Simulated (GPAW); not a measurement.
GeSe, 2 atoms in the cell. It takes space group Fm-3m (No. 225, cubic). The conventional cell has a = 5.617 Å, b = 5.617 Å, c = 5.617 Å, α = 90.00°, β = 90.00°, γ = 90.00°. Around Se (site symmetry m-3m) lie 6 Ge at 2.81 Å. Ge (site symmetry m-3m) has 6 Se at 2.81 Å as nearest neighbours. Measurements of this composition are mostly on another form, of space group No. 62.

| Item | Value |
| --- | --- |
| Program | GPAW 26.7.0 |
| Task | dielectric tensor |
| Functional | PBE |
| Potentials or basis | GPAW PAW data sets (gpaw-data 1.2.1) |
| Cutoff | 450 eV |
| Basis | pw |
| k mesh | 7 × 7 × 7 |
| Occupations | fermi-dirac, width 0.001 eV |
| Spin | no spin polarisation |
| Response ecut | 80 eV |
| Maxiter | 150 |
| Response k mesh | 21 × 21 × 21 |
| Response bands | 25 |
| Kernels | ["RPA", "ALDA_X", "LR0.1"] |
| Coarser k mesh | 15 × 15 × 15 |

Potentials or basis: GPAW PAW data sets (gpaw-data 1.2.1), pw.

The run is started by

```console
$ OMP_NUM_THREADS=1 python run.py
```

Hardware: 1 thread of Intel(R) Xeon(R) Platinum 8488C (Sapphire Rapids), with other jobs on the host.

How long does it take, and how much memory?

Wall time 2.4 min on 1 thread of Intel(R) Xeon(R) Platinum 8488C (Sapphire Rapids), with other jobs on the host, peak memory 0.93 GiB. Counts: scf iterations 28, plane waves 975, bands 13, k points 20.
